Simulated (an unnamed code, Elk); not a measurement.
# CsAu: Fourier components of the all-electron density

```
Cs Au
1.0
     4.25800    0.00000    0.00000
     0.00000    4.25800    0.00000
     0.00000    0.00000    4.25800
Cs Au
1 1
Direct
  0.50000 0.50000 0.50000
  0.00000 0.00000 0.00000
```

Atoms are numbered in the order listed.

The cell is a measured one (Crystallography Open Database entry 1517937); the temperature and pressure of the measurement aren't taken into account, and nothing was relaxed.

No spin–orbit coupling, which matters for the heavy atoms here.

Method: Elk 11.2.3 with local patches, DFT, PBE, all-electron APW+lo, Dirac cores, scalar-relativistic bands.

Settings: a Γ-centred 8×8×8 k mesh, Fermi–Dirac smearing of 0.0272 eV, R·Kmax = 8 on the mean sphere radius, lmax = 10, no spin polarisation; Elk's stock basis has no local orbital for empty d or f shells, so empty levels can lie too high; the unnamed code's LAPW agrees with Elk's plain run of this crystal within 0.15 eV in the gap (where the two part, Elk's levels and gaps are left out).

|F| is in electrons for the cell listed above (2 atoms), for atoms at rest (no thermal factor, no anomalous dispersion); h k l refer to that cell's reciprocal vectors, one member of each set of equal d and |F|.

```csv
h k l,count,d (Å),sin θ/λ (1/Å),F modulus (e)
0 1 0,6,4.2580,0.117,?
1 0 -1,12,3.0109,0.166,116.17
1 1 1,8,2.4584,0.203,?
0 0 2,6,2.1290,0.235,105.88
1 0 2,24,1.9042,0.263,22.08
1 -1 2,24,1.7383,0.288,98.76
2 2 0,12,1.5054,0.332,93.30
2 -2 1,24,1.4193,0.352,20.30
0 0 3,6,1.4193,0.352,20.29
3 -1 0,24,1.3465,0.371,88.86
1 1 3,24,1.2838,0.389,?
2 -2 -2,8,1.2292,0.407,85.12
```

Question: Fill in the row 0 1 0.

Answer: |F| = 24.46 e.

Question: Fill in the row 1 1 3.

Answer: |F| = 19.54 e.

Question: Fill in the row 1 1 1.

Answer: |F| = 23.10 e.

Question: What is F(000)?

Answer: The number of electrons in the cell, 134.

Wall times with 2 atoms in the input: unnamed code, 29 s, on one thread (processor not recorded). The unnamed code was a development build.
